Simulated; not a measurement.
SnTe: relaxation of cell and atoms with r2SCAN

The system is SnTe.

```
Te Sn
1.0
     0.00000    3.61115    3.61115
     3.61115    0.00000    3.61115
     3.61115    3.61115    0.00000
Te Sn
1 1
Direct
  0.25000 0.25000 0.25000
  0.00000 0.00000 0.00000
```

Measurements of this composition are mostly on another form, of space group No. 225.

```yaml
Program: an electronic-structure code
Task: relaxation of cell and atoms
Functional: r2SCAN
Potentials_or_basis: built-in PAW
Cutoff: "500 eV (not typed: the program's choice for these potentials)"
k_mesh: 7 × 7 × 7
Occupations: fermi-dirac, width 0.05 eV
Spin: no spin polarisation
Target_pressure: 30 GPa
Target_pressure_GPa: 30
```

```yaml
Relaxed_volume: 28.70 Å³/atom
Relaxed_cell: a = 4.330 Å, b = 4.330 Å, c = 4.330 Å, α = 60.00°, β = 60.00°, γ = 60.00°
Space_group_after_relaxing_to_0.05_Å: F-43m (No. 216)
Energy_change_on_relaxing_the_enthalpy_is_what_falls: +1103.1 meV/atom
Ionic_steps: 7
Pressure_after_relaxing: 30.0 GPa
Band_gap_on_the_k_mesh: none (metal or under the smearing width)
```

Step by step:
| step | energy change (eV) | largest force (eV/Å) | volume (Å³) |
| --- | --- | --- | --- |
| 1 | 0.0000 | 0.0000 | 94.18 |
| 2 | 0.1260 | 0.0000 | 81.07 |
| 3 | 0.7120 | 0.0000 | 69.23 |
| 4 | 1.9896 | 0.0000 | 58.61 |
| 5 | 2.2470 | 0.0000 | 57.19 |
| 6 | 2.2049 | 0.0000 | 57.41 |
| 7 | 2.2062 | 0.0000 | 57.41 |

Final structure:
```
Te Sn
1.0
     0.00000    3.06184    3.06184
     3.06184    0.00000    3.06184
     3.06184    3.06184    0.00000
Te Sn
1 1
Direct
  0.25000 0.25000 0.25000
  0.00000 0.00000 0.00000
```

Levels at points of the mesh, in eV from the Fermi level:
```csv
k point,band 11,band 12,band 13,band 14,band 15,band 16,band 17,band 18,band 19
"(0.00, 0.00, 0.00)",-15.73,-3.43,-3.43,-3.43,-3.15,0.39,0.39,0.39,4.33
```

It took 28 s on 2 threads of Arm Neoverse V2, on a shared host, peak memory 0.65 GiB.

Caveat: the volume moved by over 15 %; the plane-wave basis is chosen anew once the cell has moved, so the energies of steps on either side of that aren't comparable; the PAW data sets come from PBE, with cores solved anew for the run's functional, which leaves a small shift of forces and pressure. The run has no spin-orbit coupling, so splittings on Te are missing.
